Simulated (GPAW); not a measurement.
# HfS2 (P-3m1) in GPAW: further runs, part 2 of 2

GPAW 26.7.0.

## 5. Band structure, LDA

Input file run.py:

```python
from ase.dft.bandgap import bandgap
from ase.io import read, write
from ase.units import GPa
from gpaw import GPAW, PW, setup_paths

setup_paths.insert(0, '.')

atoms = read('POSCAR')

calc = GPAW(mode=PW(600),
            xc='LDA',
            kpts={'size': (6, 6, 3), 'gamma': True},
            occupations={'name': 'fermi-dirac', 'width': 0.05},
            nbands=24,
            convergence={'density': 1e-05, 'energy': 1e-05},
            maxiter=150,
            txt='gpaw.txt')
atoms.calc = calc
energy = atoms.get_potential_energy()
forces = atoms.get_forces()
stress = atoms.get_stress()
calc.write('gs.gpw')
write('result.traj', atoms)
print(f'Energy: {energy:.6f} eV')
print('Forces (eV/A):')
print(forces.round(4))
print('Stress (GPa):', (stress / GPa).round(3))
print('Fermi level:', round(calc.get_fermi_level(), 4), 'eV')
print(f'Gap: {bandgap(calc)[0]:.4f} eV, direct: {bandgap(calc, direct=True)[0]:.4f} eV')

path = atoms.cell.bandpath('GMKGALHA,LM,KH', npoints=80, eps=1e-4)
bs_calc = calc.fixed_density(kpts=path, symmetry='off', nbands=38,
                             convergence={'bands': 'CBM+6.0', 'eigenstates': 1e-6}, txt='bands.txt')
bs = bs_calc.band_structure()
bs.write('bs.json')
print(f'Gap on the path: {bandgap(bs_calc)[0]:.4f} eV')
```

Input file POSCAR:

```
HfS2
1.0
    3.6396641800      0.0000000000      0.0000000000
   -1.8198320900      3.1520416411      0.0000000000
    0.0000000000      0.0000000000      6.0555624700
Hf S
1 2
Direct
    0.0000000000      0.0000000000      0.0000000000
    0.3333333333      0.6666666667      0.2360479500
    0.6666666667      0.3333333333      0.7639520500
```

Potentials or basis: PAW data sets generated in the run's folder for this functional, pw.

Launch:

```console
gpaw-setup -f LDA Hf S
OMP_NUM_THREADS=1 python run.py
```

The run converged. Its results:

```yaml
Free_energy: -22.3973 eV
Pressure: -3.9 GPa
Largest_force: 0.214 eV/Å
Band_gap_on_the_k_mesh: 1.11 eV, indirect (least direct gap 1.81 eV)
Band_gap_along_the_path: 1.03 eV, indirect (least direct gap 1.83 eV)
```

Forces in eV/Å, atoms in the order of the input:
```
Hf   0.000  0.000  0.000
S    0.000  0.000 -0.214
S    0.000  0.000  0.214
```

Stress tensor (GPa, compression positive):
```
-4.36  0.00  0.00
 0.00 -4.36  0.00
 0.00  0.00 -2.84
```

Levels at the corners of the path, in eV from the valence-band top:
| point | band 9 | band 10 | band 11 | band 12 | band 13 | band 14 | band 15 | band 16 |
| --- | --- | --- | --- | --- | --- | --- | --- | --- |
| Γ | -2.78 | -0.07 | -0.03 | -0.03 | 1.85 | 1.85 | 2.52 | 5.21 |
| M | -2.46 | -2.43 | -1.78 | -1.24 | 1.18 | 3.86 | 3.87 | 6.15 |
| K | -3.50 | -2.05 | -2.05 | -1.64 | 2.43 | 3.59 | 3.59 | 5.56 |
| Γ | -2.78 | -0.07 | -0.03 | -0.03 | 1.85 | 1.85 | 2.52 | 5.21 |
| A | -2.75 | -1.69 | -0.12 | -0.12 | 1.82 | 1.82 | 2.78 | 5.81 |
| L | -2.57 | -2.31 | -1.06 | -0.90 | 1.03 | 3.85 | 3.91 | 5.64 |
| H | -3.65 | -2.06 | -1.77 | -1.77 | 2.59 | 3.28 | 3.28 | 6.10 |
| A | -2.75 | -1.69 | -0.12 | -0.12 | 1.82 | 1.82 | 2.78 | 5.81 |
| L | -2.57 | -2.31 | -1.06 | -0.90 | 1.03 | 3.85 | 3.91 | 5.64 |
| M | -2.46 | -2.43 | -1.78 | -1.24 | 1.18 | 3.86 | 3.87 | 6.15 |
| K | -3.50 | -2.05 | -2.05 | -1.64 | 2.43 | 3.59 | 3.59 | 5.56 |
| H | -3.65 | -2.06 | -1.77 | -1.77 | 2.59 | 3.28 | 3.28 | 6.10 |

Caveat: spin-orbit coupling is left out, which moves the levels of the heavy elements; the mesh misses the band edges, which the band path finds closer together.

## 6. Overview

```csv
level,potentials or basis,spin,band points,spin axis theta (degrees),spin axis phi (degrees),soc after scf,gap on the mesh (eV),pressure (GPa),largest force (eV/Å)
AM05,"PAW data sets generated in the run's folder for this functional, pw","SOC, no magnetisation",80,90,45,second variation,1.10,-0.9,0.06
RPBE,"the program's PAW data sets (release 1.2.1) made for this functional, pw","SOC, no magnetisation",60,0,0,second variation,1.25,4.5,0.36
C09-vdW,"GPAW PAW data sets (gpaw-data 1.2.1), pw","SOC, no magnetisation",80,90,45,second variation,1.12,-,0.25
LDA,"PAW data sets generated in the run's folder for this functional, pw",off,80,-,-,-,1.11,-3.9,0.21
```

Alike in all rows: task band structure; cell as given; k mesh 6 × 6 × 3; cutoff (eV) 600; smearing fermi-dirac 0.05 eV.

Caveats: spin-orbit coupling was added after a scalar SCF, so levels and gaps hold it while energy, forces, pressure and moments don't (some runs); this program's spin-orbit splittings come out too wide for heavy elements (some runs); this functional lacks dispersion, which binds the layers, so the pressure and a relaxed spacing across them are unreliable (some runs); the PAW data sets were made with another functional, which shifts forces and pressure a little (some runs); spin-orbit coupling is left out, which moves the levels of the heavy elements (some runs); the mesh misses the band edges, which the band path finds closer together (some runs).

Total energies depend on the potentials used, so only differences within one code and one set of settings carry meaning.

## 7. Comparison with measurements

Step 2. Against the measured gap of HfS2, 1.96 eV (indirect; quoted in “Stress-Tuned Optical Transitions in Layered 1T-MX2 (M=Hf, Zr, Sn; X=S, Se) Crystals”, 2022, pmc:9565717), the calculated 1.05 eV is off by -0.91 eV. The value is that of AM05, without temperature or zero-point motion. Semilocal functionals fall short of measured gaps as a rule. The cell is a database's relaxed one, not the measured one, which moves gaps too.

Step 3. Measured gap of HfS2: 1.96 eV (indirect; quoted in “Stress-Tuned Optical Transitions in Layered 1T-MX2 (M= Hf, Zr, Sn; X= S, Se) Crystals”, 2022, arxiv:2210.12074). This calculation gives 1.20 eV (-0.76 eV). The value is that of RPBE, without temperature or zero-point motion. Semilocal functionals fall short of measured gaps as a rule. The cell is a database's relaxed one, not the measured one, which moves gaps too.

Step 4. Measured gap of HfS2: 1.96 eV (indirect; quoted in “Stress-Tuned Optical Transitions in Layered 1T-MX2 (M=Hf, Zr, Sn; X=S, Se) Crystals”, 2022, pmc:9565717). This calculation gives 1.06 eV (-0.90 eV). The value is that of C09-vdW, without temperature or zero-point motion. The cell is a database's relaxed one, not the measured one, which moves gaps too.

Step 5. Against the measured gap of HfS2, 1.96 eV (indirect; quoted in “Stress-Tuned Optical Transitions in Layered 1T-MX2 (M=Hf, Zr, Sn; X=S, Se) Crystals”, 2022, pmc:9565717), the calculated 1.03 eV is off by -0.93 eV. Spin-orbit coupling on Hf is left out. The value is that of LDA, without temperature or zero-point motion. Semilocal functionals fall short of measured gaps as a rule. The cell is a database's relaxed one, not the measured one, which moves gaps too.
